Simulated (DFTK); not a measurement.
# LaS (Fm-3m) in DFTK: reference runs

Aim: a first look at LaS with PBE, on the cell as given.

Everything below comes from runs of DFTK 0.8.2. Logs are shortened: lines on timing, memory, paths and dates and some standing lists are left out, and cuts for length are marked.

## Step 1: Starting point

It takes space group Fm-3m (No. 225, cubic). The conventional cell has a = 5.854 Å, b = 5.854 Å, c = 5.854 Å, α = 90.00°, β = 90.00°, γ = 90.00°. La (site symmetry m-3m) is surrounded by 6 S at 2.93 Å. S (site symmetry m-3m) is surrounded by 6 La at 2.93 Å.

## Step 2: Single point, PBE

run.jl reads:

```julia
using DFTK
using PseudoPotentialData
using Unitful, UnitfulAtomic
using LinearAlgebra, Printf
include("save.jl")
disable_threading()

# lattice vectors are the columns
lattice = austrip(1u"Å") * [           0.0          2.927          2.927;
                    2.927            0.0          2.927;
                    2.927          2.927            0.0]
symbols   = [:La, :S]
positions = [[0.0, 0.0, 0.0],
             [0.5, 0.5, 0.5]]
pseudopotentials = PseudoFamily("dojo.nc.sr.pbe.v0_4_1.standard.upf")
elements = Dict(s => ElementPsp(s, pseudopotentials) for s in unique(symbols))
atoms    = [elements[s] for s in symbols]

build_model(lattice, positions; symmetries=true) =
    model_DFT(lattice, atoms, positions;
              functionals=PBE(),
              temperature=austrip(0.05u"eV"),
              smearing=Smearing.FermiDirac(),
              symmetries)
Ecut  = 55.0  # hartree
kgrid = [8, 8, 8]
tol   = 1e-6
to_GPa = ustrip(uconvert(u"GPa", 1u"hartree/bohr^3"))

model = build_model(lattice, positions)
basis = PlaneWaveBasis(model; Ecut, kgrid)
display(basis)
scfres = self_consistent_field(basis;
                               tol,
                               nbandsalg=AdaptiveBands(model; n_bands_converge=13))
display(scfres.energies)
@printf "Fermi level: %.6f eV\n" ustrip(auconvert(u"eV", something(scfres.εF, NaN)))
forces = compute_forces_cart(scfres)
println("Forces (eV/Å)")
for (s, f) in zip(symbols, forces)
    @printf "%-3s %12.6f %12.6f %12.6f\n" s ustrip.(auconvert.(u"eV/Å", f))...
end
stress = compute_stresses_cart(scfres)
println("Stress (GPa)")
display(round.(stress * to_GPa; digits=4))
println("Levels at the first k-point (eV): ", round.(ustrip.(auconvert.(u"eV", scfres.eigenvalues[1][1:scfres.n_bands_converge])); digits=4))
save_scf!(scfres; forces, stress)
```

Potentials or basis: dojo.nc.sr.pbe.v0_4_1.standard.upf (PBE).

The run is started by

```bash
$ julia --threads=1 run.jl  # save.jl only writes the numbers to a file and isn't shown; printed stress counts tension as positive; times include loading and compiling
```

What it wrote:

```text
PlaneWaveBasis discretization:

    Ecut                 : 55.0 Ha
    fft_size             : (60, 60, 60), 216000 total points
    kgrid                : MonkhorstPack([8, 8, 8])
    num.   red. kpoints  : 512
    num. irred. kpoints  : 29

    Discretized Model(gga_x_pbe+gga_c_pbe, 3D):
        lattice (in Bohr)    : [0         , 5.53123   , 5.53123   ]
                               [5.53123   , 0         , 5.53123   ]
                               [5.53123   , 5.53123   , 0         ]
        unit cell volume     : 338.45 Bohr³

        atoms                : LaS
        pseudopot. family    : PseudoFamily("dojo.nc.sr.pbe.v0_4_1.standard.upf")

        num. electrons       : 17
        spin polarization    : none
        temperature          : 0.0018375 Ha
        smearing             : DFTK.Smearing.FermiDirac()

        terms                : Kinetic()
                               AtomicLocal()
                               AtomicNonlocal()
                               Ewald(nothing)
                               PspCorrection()
                               Hartree()
                               Xc(gga_x_pbe, gga_c_pbe)
                               Entropy()
n     Energy            log10(ΔE)   log10(Δρ)   Diag   Δtime
---   ---------------   ---------   ---------   ----   ------
  1   -46.29357684289                   -1.20   14.4    25.6s
  2   -46.30069849521       -2.15       -1.56    1.9    7.58s
  3   -46.30275070072       -2.69       -1.88   10.7    14.8s
  4   -46.30276456036       -4.86       -2.10    3.7    9.86s
  5   -46.30286251588       -4.01       -2.31    7.4    12.1s
  6   -46.30288049169       -4.75       -2.56    7.0    11.8s
  7   -46.30288393009       -5.46       -2.70    5.9    9.88s
  8   -46.30288491948       -6.00       -2.89    5.6    9.29s
  9   -46.30288547234       -6.26       -3.03    6.6    10.7s
 10   -46.30288598700       -6.29       -3.39    7.1    15.2s
 11   -46.30288609423       -6.97       -3.88    8.7    14.3s
 12   -46.30288610959       -7.81       -4.82   10.0    14.2s
 13   -46.30288611084       -8.90       -5.22    9.9    16.4s
 14   -46.30288611089      -10.30       -5.32    8.3    13.9s
 15   -46.30288611092      -10.55       -5.87    3.7    7.49s
 16   -46.30288611093      -11.28       -6.07    9.7    13.8s
Energy breakdown (in Ha):
    Kinetic             12.6991574
    AtomicLocal         -19.5952436
    AtomicNonlocal      4.9913267
    Ewald               -39.0359984
    PspCorrection       1.9515895
    Hartree             4.3212160
    Xc                  -11.6345393
    Entropy             -0.0003945

    total               -46.302886110925
Fermi level: 8.755420 eV
Forces (eV/Å)
La     -0.000000     0.000000     0.000000
S       0.000000    -0.000000    -0.000000
Stress (GPa)
3×3 StaticArraysCore.SMatrix{3, 3, Float64, 9} with indices SOneTo(3)×SOneTo(3):
 -1.146   0.0     0.0
  0.0    -1.146   0.0
  0.0    -0.0    -1.146
Levels at the first k-point (eV): [-24.3093, -7.8253, -7.8253, -7.8253, -5.1598, 5.4881, 5.4881, 5.4881, 8.9685, 8.9685, 8.9685, 9.9334, 9.9334]
```

It took 5.7 min on 1 thread of Intel Xeon 6975P-C (Granite Rapids), shared host; peak memory 2.3 GiB.

What came out:

| Property | Result |
| --- | --- |
| Free energy | -1259.9657 eV |
| Pressure | 1.1 GPa |
| Band gap on the k mesh | none (metal or under the smearing width) |

Spin-orbit coupling is left out, which matters for the levels of La.
